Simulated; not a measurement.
**Pb: the effect of functional**

The system is Pb.

```
Pb
1.0
     3.52437    0.00000    0.00000
    -1.76218    3.05219    0.00000
     0.00000    0.00000   11.49524
Pb
4
Cartesian
  1.7622 1.0174 8.6214
  0.0000 0.0000 5.7476
  0.0000 2.0348 2.8738
  0.0000 0.0000 0.0000
```

This isn't the form of Pb at room conditions, which is fcc.

Alike in all runs:

```yaml
Program: an electronic-structure code
Task: band structure
Potentials_or_basis: all-electron LAPW, scalar-relativistic
Cutoff: 140 eV
Basis_error_allowed: 0.002 eV/atom
k_mesh: 9 × 9 × 3
Occupations: fermi-dirac, width 0.05 eV
Spin: no spin polarisation
```

Task: One run gave: pressure -3.0 GPa. Which functional did it use?
A. PBEsol
B. r2SCAN
C. LDA

Result: C.

```tsv
functional	pressure (GPa)
PBEsol	-1.5
LDA	-3.0
r2SCAN	0.1
```

Not every run made on this cell is shown here.

Time and hardware: 3 timed runs behind this (inputs of 4 atoms) took 54 to 62 s of wall time each, on 2 threads of Arm Neoverse N1. The hosts were shared, so the times are rough. The program was a development build.
